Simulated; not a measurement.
Set up this calculation, as the native input.

```yaml
Task: band structure
Functional: PBEsol
Potentials_or_basis: all-electron LAPW, scalar-relativistic
Cutoff: 238 eV (chosen from the basis error)
Basis_error_allowed: 0.001 eV/atom
k_mesh: 10 × 10 × 6
Occupations: fermi-dirac, width 0.05 eV
Spin: no spin polarisation
```

TiAu:

```
CELL_PARAMETERS angstrom
2.98648 0.00000 0.00000
-1.49324 2.58636 0.00000
0.00000 0.00000 4.55402
ATOMIC_POSITIONS crystal
Au 0.33333 0.66667 0.50000
Ti 0.00000 0.00000 0.00000
```

Measurements of this composition are mostly on another form, of space group No. 51.

The input as run:

input.yaml

```yaml
crystal:
  lattice:
    - [2.9864759274, 0.0, 0.0]
    - [-1.4932379637, 2.5863640209, 0.0]
    - [0.0, 0.0, 4.554018]
  atoms:
    - { symbol: Au, position: [0.3333333333, 0.6666666667, 0.5] }
    - { symbol: Ti, position: [0.0, 0.0, 0.0] }
kpoints:
  mp_grid: { grid: [10, 10, 6] }
  band_path:
    path:
      - [0.0, 0.0, 0.0]
      - [0.5, 0.0, 0.0]
      - [0.3333333333, 0.3333333333, 0.0]
      - [0.0, 0.0, 0.0]
      - [0.0, 0.0, 0.5]
      - [0.5, 0.0, 0.5]
      - [0.3333333333, 0.3333333333, 0.5]
      - [0.0, 0.0, 0.5]
    npoints: 8
scf:
  occupations: { method: fermi_dirac, width: 0.05 }
hamiltonian:
  xc: pbesol
  pseudopotentials: { kind: all_electron, lapw: { basis_error: 0.001 } }
output:
  forces: true
  stress: true
  eigenvalues: true
```

Potentials or basis: all-electron LAPW, scalar-relativistic.

The run is started by

```sh
$ dft run input.yaml --threads 1 --pin off --max-ram 3072MiB --backend cpu --events-out ev --progress --plain --runs-dir out
```

Results of the run:

The pressure is -7.3 GPa and the band gap along the path is none (metal or under the smearing width).

Caveat: spin-orbit coupling is left out, which moves the levels of the heavy elements.

It took 12 s on 1 thread of AMD EPYC 9R45 96-Core Processor (Zen 5), with other jobs on the host, peak memory 0.4 GiB.
